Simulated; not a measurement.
**HfTe3: properties of a relaxed candidate**

The task, for HfTe3: compute bands, density of states and charges and repeat the electronic structure at other levels of theory.

Program: an electronic-structure code. Level of theory: DFT PBE, scalar-relativistic, plane waves, PAW, unless a step names another level. These are calculated values, not measurements.

**1. The system as given**

The structure is monoclinic, space group P2_1/m (No. 11). Conventional cell: a = 5.954 Å, b = 3.914 Å, c = 10.594 Å, α = 90.00°, β = 93.75°, γ = 90.00°. Hf (site symmetry m) is surrounded by 8 Te at 2.95 to 3.20 Å. Te (site symmetry m) is surrounded by 2 Te at 2.89 to 3.06 Å and 2 Hf at 2.95 Å. Te (site symmetry m) has 4 Hf at 2.96 to 3.20 Å in its first shell of neighbours.

As a file:

```cif
data_structure
_symmetry_space_group_name_H-M 'P2_1/m'
_symmetry_Int_Tables_number 11
_cell_length_a 5.9536
_cell_length_b 3.9145
_cell_length_c 10.5941
_cell_angle_alpha 90.000
_cell_angle_beta 93.754
_cell_angle_gamma 90.000
_cell_volume 246.37
loop_
_atom_site_label
_atom_site_type_symbol
_atom_site_symmetry_multiplicity
_atom_site_Wyckoff_symbol
_atom_site_fract_x
_atom_site_fract_y
_atom_site_fract_z
_atom_site_occupancy
Hf1 Hf 2 e 0.26899 0.75000 0.16101 1
Te1 Te 2 e 0.46966 0.75000 0.68131 1
Te2 Te 2 e 0.75604 0.75000 0.04948 1
Te3 Te 2 e 0.95485 0.75000 0.68059 1
```

It is the end of an earlier relaxation with the same method, from a generated guess; it is a trial structure. At a tolerance of 0.05 Å it has space group P2_1/m (No. 11); it has 30.80 Å³/atom, an uncorrected energy of -0.62 eV/atom over the elements.

**2. Bands, states and charges**

Input file input.yaml:

```yaml
crystal:
  lattice:
    - [5.9535476185, 0.0, -0.008107408]
    - [0.0, 3.9144663648, 0.0]
    - [-0.6791673011, 0.0, 10.5722868109]
  atoms:
    - { symbol: Hf, position: [0.2689928986, 0.75, 0.161013764] }
    - { symbol: Hf, position: [0.7310071014, 0.25, 0.838986236] }
    - { symbol: Te, position: [0.4696617076, 0.75, 0.6813139908] }
    - { symbol: Te, position: [0.5303382924, 0.25, 0.3186860092] }
    - { symbol: Te, position: [0.7560445451, 0.75, 0.0494769909] }
    - { symbol: Te, position: [0.2439554549, 0.25, 0.9505230091] }
    - { symbol: Te, position: [0.9548460707, 0.75, 0.6805887992] }
    - { symbol: Te, position: [0.0451539293, 0.25, 0.3194112008] }
basis:
  ecutwfc: 420
kpoints:
  mp_grid: { grid: [6, 10, 4] }
  band_path:
    path:
      - [0.0, 0.0, 0.0]
      - [0.0, 0.5, 0.0]
      - [0.0, 0.5, 0.5]
      - [0.0, 0.0, 0.5]
      - [0.0, 0.0, 0.0]
      - [-0.5, 0.0, 0.5]
      - [-0.5, 0.5, 0.5]
      - [0.0, 0.5, 0.0]
      - [-0.5, 0.5, 0.0]
      - [-0.5, 0.0, 0.0]
      - [0.0, 0.0, 0.0]
    npoints: 14
hamiltonian:
  xc: pbe
scf:
  occupations: { method: gaussian, width: 0.1 }
  n_extra_bands: 20
output:
  forces: true
  stress: true
  eigenvalues: true
  populations: true
  dos: { projected: true, de: 0.02, nscf_kmesh: { grid: [8, 12, 5] } }
  bader: true
  write_density: true
  write_potential: true
  elf: true
  volumetric_format: npy
```

Command:

```bash
dft run input.yaml --threads 1 --pin off --max-ram 2560MiB --backend cpu --events-out ev --progress --plain --runs-dir out
```

The log of the run:

```text
Warning: RAYON_NUM_THREADS=1 ignored (pool sized by the plan → 1); use --threads N
scf.n_extra_bands = 20 over 74 filled bands (N_el = 148.0): the run solves 94 bands
Engine: dft, aarch64-unknown-linux-gnu
Pseudopotentials: kind: paw
Pseudopotential: Hf, paw, valence charge 26, recommended cutoff 420 eV (normal), Hf.paw
Pseudopotential: Te, paw, valence charge 16, recommended cutoff 420 eV (normal), Te.paw
Functional definition: PBE
  parameter kappa = 0.804
  parameter beta = 0.06672455060314922
  exchange = pbe_x(kappa = kappa, mu = beta*pi^2/3)
  correlation = pbe_c(beta = beta)
Crystal: 8 atoms, lattice volume = 246.365 Å³
Basis set: ecut = 420 eV, 4805 PW (Γ), exchange–correlation on 80×54×144 points (8 copies of the dense FFT grid, shifted against one another)
Bands: 94, of which v1, the nominal top of the filled ones, is band 74 counted from 1 (73 counted from 0)
Symmetry: 4 space group operations
Space group: P21/m (ITA 11), of the structure as read, at distance tolerance 6.3e-5 Å
k-points: 84 of 240
Non-local potential: Hf, projectors of the file, l = 0: 3, l = 1: 2, l = 2: 2, l = 3: 3
Non-local potential: Te, projectors of the file, l = 0: 2, l = 1: 2, l = 2: 2, l = 3: 2
PAW form: soft (Blöchl's): semilocal exchange-correlation on the pseudo side does not see the compensation charge
PAW one-centre angular grid: Hf, 590 points (default); XC on 64 Gauss nodes
PAW one-centre angular grid: Te, 590 points (default); XC on 64 Gauss nodes
Initial density: superposition of atomic densities (neutral atoms: chi_scale 0, normalization atom), corrected by the library's trained network
Initial wavefunctions: pseudopotential atomic-orbital guess
Functional: x = pbe(κ = 0.804, μ = 0.2195149727645171), c = pbe(β = 0.06672455060314922)
SCF iter   1: F=—  HF=-73327.429901 eV  |F-HF|=—  |Δ(HF+E_count)|=         —  Δρ=2.68e-3  dr2=3.29e-2  ethr=1.77e-3  ⟨swp⟩=6.1  Hψ=29970  notcnv=0  defer=192
preconditioner: auto → LDOS  [metal: Δε(μ)=0.011 eV  Ē_g=11.850 eV  σ=0.100 eV  W_gap=0.06  n_scr=66 (ndim 8)  ℏωp=20.1 eV  f_vac=0.089  D(μ)=2.58/eV (n_scr^D=10)  β→1.0]
SCF iter   2: F=—  HF=-73327.437501 eV  |F-HF|=—  |Δ(HF+E_count)|=   7.60e-3  Δρ=1.34e-3  dr2=8.57e-3  ethr=2.22e-5  ⟨swp⟩=2.0  Hψ=15447  notcnv=0  defer=647
SCF iter   3: F=—  HF=-73327.436033 eV  |F-HF|=—  |Δ(HF+E_count)|=   1.47e-3  Δρ=7.08e-4  dr2=2.51e-3  ethr=5.79e-6  ⟨swp⟩=2.0  Hψ=12865  notcnv=0  defer=647
SCF iter   4: F=—  HF=-73327.435403 eV  |F-HF|=—  |Δ(HF+E_count)|=   6.30e-4  Δρ=1.80e-4  dr2=1.42e-4  ethr=1.70e-6  ⟨swp⟩=2.0  Hψ=12854  notcnv=0  defer=647
SCF iter   5: F=—  HF=-73327.435376 eV  |F-HF|=—  |Δ(HF+E_count)|=   2.73e-5  Δρ=4.97e-5  dr2=1.98e-5  ethr=9.57e-8  ⟨swp⟩=2.0  Hψ=12856  notcnv=0  defer=647
SCF iter   6: F=—  HF=-73327.435380 eV  |F-HF|=—  |Δ(HF+E_count)|=   3.87e-6  Δρ=1.22e-5  dr2=3.93e-7  ethr=1.34e-8  ⟨swp⟩=2.0  Hψ=9823  notcnv=0  defer=647
SCF iter   7: F=-73327.435380 eV  HF=-73327.435380 eV  |F-HF|=3.29e-9  |Δ(HF+E_count)|=   4.32e-7  Δρ=3.72e-6  dr2=3.64e-8  ethr=6.76e-11  ⟨swp⟩=15.9  Hψ=61556  notcnv=0
SCF 1 converged in 7 iterations: F = -73327.435380 eV  dr2 = 3.64e-8
NSCF: frozen V_eff on 141 k-points
NSCF: frozen V_eff on 147 k-points
SCF converged after 7 iterations
Free energy (F): -73327.435380 eV
Harris-Foulkes:  -73327.435380 eV  (|F-HF|=3.29e-9)
Internal energy: -73327.421815 eV  (E = F + TS)
E sigma→0 (E₀):  -73327.428598 eV
Entropy (-TS):   -0.013565 eV (-1.696 meV/atom)
Fermi energy:    10.407976 eV
--- Per-component energies (eV) ---
  E_band       = -1818.755184
  E_kinetic    = 1924.204098
  E_local      = -24143.589616  (includes V_loc(G=0)·N_el)
  E_nonlocal   = -4350.614442
  E_hartree    = 12666.523392
  E_xc         = -1344.104856
  E_vxc        = -1155.278727  (∫ρ·V_xc dr)
  E_paw        = -41826.404898  (= ΣΔE_a)
  E_vpaw       = 573.476498  (= ΣTr[D̂ρ^β])
  E_aug_tail   = -0.001094  (compensation charges beyond the density's cutoff)
  E_ewald      = -16253.434400
  E_smearing   = -0.013565  (= −TS)
  E_closure    = 0.000000  (closes the sum)
  Σ components = -73327.435380   (vs F -73327.435380, Δ=0.00e0)
--- Forces (eV/Å), atoms counted from 1 ---
  atom   1  Hf    -0.00191404     0.00000000     0.00257514
  atom   2  Hf     0.00191404     0.00000000    -0.00257514
  atom   3  Te    -0.00092776     0.00000000     0.00194173
  atom   4  Te     0.00092776     0.00000000    -0.00194173
  atom   5  Te     0.00152490     0.00000000     0.00147185
  atom   6  Te    -0.00152490     0.00000000    -0.00147185
  atom   7  Te    -0.00094226     0.00000000     0.00025238
  atom   8  Te     0.00094226     0.00000000    -0.00025238
  max |Σ_I F_I| component: 4.34e-19 eV/Å
--- Stress (GPa, compression-positive) ---
        0.009251       0.000000      -0.010491
        0.000000      -0.012146       0.000000
       -0.010491       0.000000       0.007335
  P = ⅓ Tr σ = 0.0015 GPa (0.015 kbar)
--- Band table (eV; the first three rows and the last of 84) ---
  k-point 0: bands = ["-52.0068", "-52.0068", "-26.2225", "-26.2223", "-26.1259", "-26.1259", "-26.1113", "-26.1112", "-26.0878", "-26.0877", "-26.0841", "-26.0841", "-26.0628", "-26.0627", "-25.9482", "-25.9480", "-25.9432", "-25.9431", "-25.9412", "-25.9409", "-25.9368", "-25.9367", "-25.9253", "-25.9230", "-25.9223", "-25.9119", "-25.9090", "-25.9086", "-25.9018", "-25.9016", "-25.8965", "-25.8949", "-20.6623", "-20.6567", "-20.6179", "-20.6168", "-20.6083", "-20.6052", "-2.2287", "-2.0469", "-1.9984", "-1.9978", "-1.9959", "-1.9902", "-1.9881", "-1.9879", "-1.9829", "-1.9811", "-1.9806", "-1.9726", "-1.9721", "-1.9686", "-1.9681", "-1.7646", "-0.8677", "0.2709", "0.9572", "1.0789", "4.8823", "5.1265", "5.9080", "6.0445", "6.7509", "8.2903", "8.4843", "8.5400", "9.0001", "9.4474", "9.5353", "9.8315", "10.1916", "10.3148", "10.7768", "11.0545", "11.0876", "11.4428", "12.6357", "12.9392", "13.0197", "13.4821", "13.7276", "13.7931", "13.8117", "14.1955", "14.3854", "14.4669", "14.9325", "15.1528", "15.5200", "16.1944", "17.0231", "17.2691", "17.3091", "17.9467"]
  k-point 1: bands = ["-52.0068", "-52.0068", "-26.2225", "-26.2223", "-26.1259", "-26.1259", "-26.1113", "-26.1112", "-26.0878", "-26.0877", "-26.0841", "-26.0841", "-26.0628", "-26.0627", "-25.9484", "-25.9478", "-25.9432", "-25.9431", "-25.9412", "-25.9409", "-25.9368", "-25.9367", "-25.9253", "-25.9230", "-25.9223", "-25.9119", "-25.9090", "-25.9086", "-25.9018", "-25.9016", "-25.8965", "-25.8949", "-20.6623", "-20.6567", "-20.6179", "-20.6168", "-20.6083", "-20.6052", "-2.1960", "-2.0557", "-1.9984", "-1.9978", "-1.9933", "-1.9902", "-1.9881", "-1.9880", "-1.9829", "-1.9811", "-1.9806", "-1.9726", "-1.9721", "-1.9686", "-1.9681", "-1.8187", "-0.8313", "0.2695", "0.9589", "1.0769", "4.8513", "5.1111", "5.7312", "6.0522", "7.1858", "8.2556", "8.4617", "8.5454", "9.0327", "9.1693", "9.5389", "9.8961", "10.2076", "10.2969", "10.7076", "10.8357", "11.0201", "11.6303", "12.7387", "12.9599", "12.9857", "13.4569", "13.7337", "13.8415", "13.9399", "14.1448", "14.4912", "14.6273", "14.9307", "15.1610", "15.4702", "16.2863", "16.5595", "17.2434", "17.4244", "18.0293"]
  k-point 2: bands = ["-52.0068", "-52.0068", "-26.2225", "-26.2223", "-26.1259", "-26.1259", "-26.1113", "-26.1112", "-26.0878", "-26.0877", "-26.0841", "-26.0841", "-26.0628", "-26.0627", "-25.9485", "-25.9477", "-25.9432", "-25.9431", "-25.9412", "-25.9409", "-25.9369", "-25.9367", "-25.9253", "-25.9230", "-25.9223", "-25.9119", "-25.9090", "-25.9086", "-25.9018", "-25.9016", "-25.8965", "-25.8949", "-20.6623", "-20.6567", "-20.6179", "-20.6168", "-20.6083", "-20.6052", "-2.1441", "-2.0794", "-1.9984", "-1.9978", "-1.9902", "-1.9887", "-1.9881", "-1.9880", "-1.9829", "-1.9812", "-1.9806", "-1.9726", "-1.9721", "-1.9686", "-1.9681", "-1.8770", "-0.7972", "0.2680", "0.9607", "1.0749", "4.8270", "5.0706", "5.6528", "6.0589", "7.6348", "8.2245", "8.4431", "8.5483", "9.0319", "9.0643", "9.1514", "10.1352", "10.2372", "10.2654", "10.5930", "10.7409", "10.9855", "11.6968", "12.8451", "12.9366", "12.9702", "13.4363", "13.8179", "13.9160", "14.0288", "14.0680", "14.5968", "14.7083", "14.9316", "15.1649", "15.5806", "15.9550", "16.9568", "16.9906", "17.2181", "18.0606"]
  k-point 83: bands = ["-52.0058", "-52.0058", "-26.1726", "-26.1726", "-26.1295", "-26.1295", "-26.1142", "-26.1142", "-26.0985", "-26.0985", "-26.0984", "-26.0984", "-26.0810", "-26.0810", "-25.9482", "-25.9482", "-25.9438", "-25.9438", "-25.9384", "-25.9384", "-25.9339", "-25.9339", "-25.9236", "-25.9236", "-25.9157", "-25.9157", "-25.9105", "-25.9105", "-25.9012", "-25.9012", "-25.8938", "-25.8938", "-20.6757", "-20.6757", "-20.6467", "-20.6467", "-20.5995", "-20.5995", "-2.0087", "-2.0087", "-1.9989", "-1.9989", "-1.9875", "-1.9875", "-1.9830", "-1.9830", "-1.9809", "-1.9809", "-1.9757", "-1.9757", "-1.9727", "-1.9727", "-0.6685", "-0.6685", "0.0103", "0.0103", "0.0314", "0.0314", "5.3817", "5.3817", "6.7522", "6.7522", "6.9959", "6.9959", "8.1026", "8.1026", "8.4716", "8.4716", "8.7120", "8.7120", "9.0608", "9.0608", "9.5527", "9.5527", "10.2063", "10.2063", "12.6986", "12.6986", "13.1495", "13.1495", "13.4612", "13.4612", "14.0232", "14.0232", "14.9107", "14.9107", "15.2084", "15.2084", "15.6938", "15.6938", "17.0327", "17.0327", "17.4695", "17.4695"]
--- Löwdin populations: 8 sites ---
  site symbol       q [e]
     0     Hf     25.6696
     1     Hf     25.6696
     2     Te     16.0115
     3     Te     16.0115
     4     Te     16.0853
     5     Te     16.0853
     6     Te     16.0174
     7     Te     16.0174
  spilling = 0.002922 (of n_electrons = 148.000000)
--- Bader charges: 8 sites ---
  site symbol  charge [e]  shift [e]
     0     Hf      1.6296     0.0002
     1     Hf      1.6296     0.0002
     2     Te     -0.4352     0.0001
     3     Te     -0.4352     0.0001
     4     Te     -0.7552     0.0001
     5     Te     -0.7552     0.0001
     6     Te     -0.4391     0.0001
     7     Te     -0.4391     0.0001
  estimated error of the sums over rays = 5.5e-4 e
```

Wall time 7.9 min (1 thread of Arm Neoverse V1, shared host); peak memory 2.1 GiB.

Per atom:

```
atom  Löwdin electrons  Bader charge (e)  Bader volume (Å³)
 Hf1             25.67             +1.63               15.7
 Hf2             25.67             +1.63               15.7
 Te3             16.01             -0.44               37.1
 Te4             16.01             -0.44               37.1
 Te5             16.09             -0.76               32.9
 Te6             16.09             -0.76               32.9
 Te7             16.02             -0.44               37.5
 Te8             16.02             -0.44               37.5
```

The Löwdin counts miss 0.43 of the 148 electrons, which the atomic orbitals do not span, so they are no charges.

From bands.tsv, the levels nearest the Fermi level at the path's corners, in eV from the Fermi level:

```
point  band 71  band 72  band 73  band 74  band 75  band 76  band 77  band 78
    Γ    -0.22    -0.09     0.37     0.65     0.68     1.03     2.23     2.53
    Z    -1.74    -1.74    -0.94    -0.94     2.00     2.00     2.69     2.69
    D    -1.82    -1.82    -0.95    -0.95     2.04     2.04     2.83     2.83
    B    -0.17    -0.14     0.18     0.33     0.58     1.29     2.44     2.53
    Γ    -0.22    -0.09     0.37     0.65     0.68     1.03     2.23     2.53
    A    -0.97    -0.97    -0.23    -0.21     0.03     0.03     1.15     1.19
    E    -1.35    -1.35    -0.85    -0.85    -0.20    -0.20     2.29     2.29
    Z    -1.74    -1.74    -0.94    -0.94     2.00     2.00     2.69     2.69
   C2    -1.35    -1.35    -0.95    -0.95    -0.21    -0.21     2.20     2.20
   Y2    -1.05    -1.05     0.11     0.12     0.23     0.23     1.12     1.17
    Γ    -0.22    -0.09     0.37     0.65     0.68     1.03     2.23     2.53
```

Counts of states by energy window (eV from the Fermi level), total and by projection:

```
from  to  total  Hf 6s  Hf 5d  Te 5p
  -8  -7   0.00   0.00   0.00   0.00
  -7  -6   0.00   0.00   0.00   0.00
  -6  -5   0.81   0.04   0.06   0.66
  -5  -4   4.93   0.47   0.45   3.71
  -4  -3   5.12   0.12   0.66   4.06
  -3  -2   7.26   0.10   1.25   5.59
  -2  -1   8.73   0.06   1.87   6.48
  -1   0   4.97   0.03   1.07   3.68
   0   1   1.90   0.02   0.45   1.30
   1   2   3.39   0.05   1.98   1.05
   2   3   8.37   0.32   5.09   2.11
   3   4   7.31   0.49   3.23   2.65
   4   5   6.37   0.70   1.99   2.32
   5   6   3.67   0.33   0.24   0.41
```

A further 116 or so states lie below the table's range.

Density in a lattice plane of the grid's cell (edges 5.95 and 10.59 Å, at 0.250 of the third edge), which holds Hf and Te.

Ten even steps from ' ' (0.01 e/Å³) to '@' (30.46 e/Å³):
```
    ..====                  
      ....          ....    
                  --@@**..  
                  ::++--    
                            
                            
                            
                            
                            
                            
                            
                            
::--..        ----          
--==..      ..==--          
                            
                            
                            
                            
                            
      ....                  
```
Columns run along the first of these edges and rows up along the second, over one cell in 14 and 20 even steps from the bottom left corner. Atoms in the plane (fractional): Hf at (0.73, 0.84), Te at (0.53, 0.32), Te at (0.24, 0.95), Te at (0.05, 0.32).

ELF in the same plane.

Ten even steps from ' ' (0.01) to '@' (0.83):
```
##**::    --##**..  ....  ::
%%%%++::::**%%++..++%%%%--..
==%%##**##%%**..--@@@@@@##..
..::--==--::..  ::%%@@@@++  
..          ......::--::....
..          ..::::..  ..::::
..          ......    ......
                            
                            
::----..    ..::--::        
@@@@%%++::--##@@@@%%==..::##
##******==********##**::++##
    --++++++--    ==**==**++
    ::======::    ==**++**==
====++++==++++====++++==**++
######==--++######++::..--**
::--::::::::----::        ..
  ..--****==::              
..==********==..  ....::..  
--**++::::++**--....::::....
```
Columns run along the first of these edges and rows up along the second, over one cell in 14 and 20 even steps from the bottom left corner. Atoms in the plane (fractional): Hf at (0.73, 0.84), Te at (0.53, 0.32), Te at (0.24, 0.95), Te at (0.05, 0.32).

Both are smooth fields of the valence electrons: close to the nuclei they are not physical.

The highest ELF values outside the cores: 0.81 beside Te, off the lines to its neighbours, 1.4 Å from Te; 0.78 on the Te–Hf line, 1.4 Å from Te; 0.52 on the Te–Te line, 1.2 Å from Te.

(Continued in part 2 of 3.)
